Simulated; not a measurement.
# Property card for CaTl3

Theory: DFT PBE, scalar-relativistic, plane waves, PAW.

Settings: cutoff 420 eV, Γ-centred mesh 10×10×10 on the computed 4-atom cell, Gaussian smearing of 0.10 eV; no spin polarisation.

The structure is relaxed at this level of theory with its symmetry kept. Whether it is the stable form of this composition wasn't checked.

```yaml
crystal:
  lattice:
    - [4.88835, 0.00000, 0.00000]
    - [0.00000, 4.88835, 0.00000]
    - [0.00000, 0.00000, 4.88835]
  atoms:
    - { symbol: Ca, position: [0.00000, 0.00000, 0.00000] }
    - { symbol: Tl, position: [0.00000, 0.50000, 0.50000] }
    - { symbol: Tl, position: [0.50000, 0.00000, 0.50000] }
    - { symbol: Tl, position: [0.50000, 0.50000, 0.00000] }
```

```
Space group                                                       : Pm-3m (No. 221)
Volume per atom                                                   : 29.20 Å³
Formation energy from the elements' standard states (uncorrected) : -0.236 eV/atom
Kohn–Sham band gap                                                : none (metal)
Density of states at the Fermi level                              : 2.03 states/eV per cell
Löwdin character within 0.5 eV of the Fermi level                 : Tl 6p 76 %, Tl 6s 11 %, unprojected 11 %
Bulk modulus                                                      : 30 GPa
Its pressure derivative                                           : 5.3
Bader charges (e)                                                 : Ca (1 in the cell) 1.30, Tl (3 in the cell) -0.43
```

Spin-orbit coupling is left out, which matters for the bands of heavy elements.

Cost: 9 runs of about 3.3 core-minutes in all, on Arm Neoverse V1 (shared hosts).